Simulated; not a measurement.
Method: DFT PBE, scalar-relativistic, plane waves, PAW, and for the lanthanide a 4f-in-core norm-conserving potential. Cutoff 690 eV, Γ-centred meshes of about 0.25 Å⁻¹ or finer for metals and 0.3 Å⁻¹ for insulators (2π included), Gaussian smearing. No spin polarisation. Cell and atoms relax within the symmetry of the start, first on a coarse mesh.

One candidate of a structure search for SmSb was built on the sites of a database cell of TiSb (P6_3/mmc), with a guessed size:

```cif
data_structure
_symmetry_space_group_name_H-M 'P 1'
_symmetry_Int_Tables_number 1
_cell_length_a 4.4786
_cell_length_b 4.4786
_cell_length_c 6.8584
_cell_angle_alpha 90.000
_cell_angle_beta 90.000
_cell_angle_gamma 120.000
_cell_volume 119.14
loop_
_atom_site_label
_atom_site_type_symbol
_atom_site_fract_x
_atom_site_fract_y
_atom_site_fract_z
_atom_site_occupancy
Sm1 Sm 0.00000 0.00000 0.00000 1
Sm2 Sm 0.00000 0.00000 0.50000 1
Sb1 Sb 0.33333 0.66667 0.25000 1
Sb2 Sb 0.66667 0.33333 0.75000 1
```

Question: Where does the relaxation end?

Answer: It goes from P6_3/mmc at 29.8 Å³/atom to P6_3/mmc at 32.4 Å³/atom, and is of the nickel arsenide type. Conventional cell: a = 4.419 Å, c = 7.674 Å. Around Sm lie 6 Sb at 3.19 Å; around Sb lie 6 Sm at 3.19 Å.

```cif
data_structure
_symmetry_space_group_name_H-M 'P 1'
_symmetry_Int_Tables_number 1
_cell_length_a 4.4194
_cell_length_b 4.4194
_cell_length_c 7.6736
_cell_angle_alpha 90.000
_cell_angle_beta 90.000
_cell_angle_gamma 120.000
_cell_volume 129.80
loop_
_atom_site_label
_atom_site_type_symbol
_atom_site_fract_x
_atom_site_fract_y
_atom_site_fract_z
_atom_site_occupancy
Sm1 Sm 0.00000 0.00000 0.00000 1
Sm2 Sm 0.00000 0.00000 0.50000 1
Sb1 Sb 0.33333 0.66667 0.25000 1
Sb2 Sb 0.66667 0.33333 0.75000 1
```

Question: Compare it with the best structure found for SmSb at this level.

Answer: It lies 108 meV/atom above the lowest cell, into which a cell as deposited in COD also relaxes. That cell is of the rock salt type. Space group Fm-3m (No. 225), cubic, a = 6.305 Å. Around Sm lie 6 Sb at 3.15 Å; Sb is surrounded by 6 Sm at 3.15 Å. Counting Sb atoms around Sm (those within 1.25 times the shortest such distance or 1.15 times the sum of covalent radii, 1.27 where that leaves under three), the guess's end and the lowest cell both have Sm 6. The lowest cell has 31.3 Å³/atom and no gap on its mesh; the guess's end has none either.

Spin–orbit coupling, which can matter for Sb, is left out. The guess's end is held by its symmetry and can be a saddle point. Forms with larger cells weren't tried and may lie lower. Some types were kept out of the candidates beforehand, so the set may lack a known form.

The lanthanide is trivalent by construction, without f bands, f moments or other valences.

Run times: 5 of the runs behind this (PBE cell relaxation; inputs of 2 to 4 atoms) took 14 to 74 s of wall time each (median 19 s), on one thread of Intel Xeon 6975P-C (Granite Rapids). Launch command: `dft run input.yaml --threads 1 --pin off --max-ram 2816MiB --backend cpu --events-out ev --progress --plain --runs-dir out`. The hosts were shared with other jobs. The program was a development build.
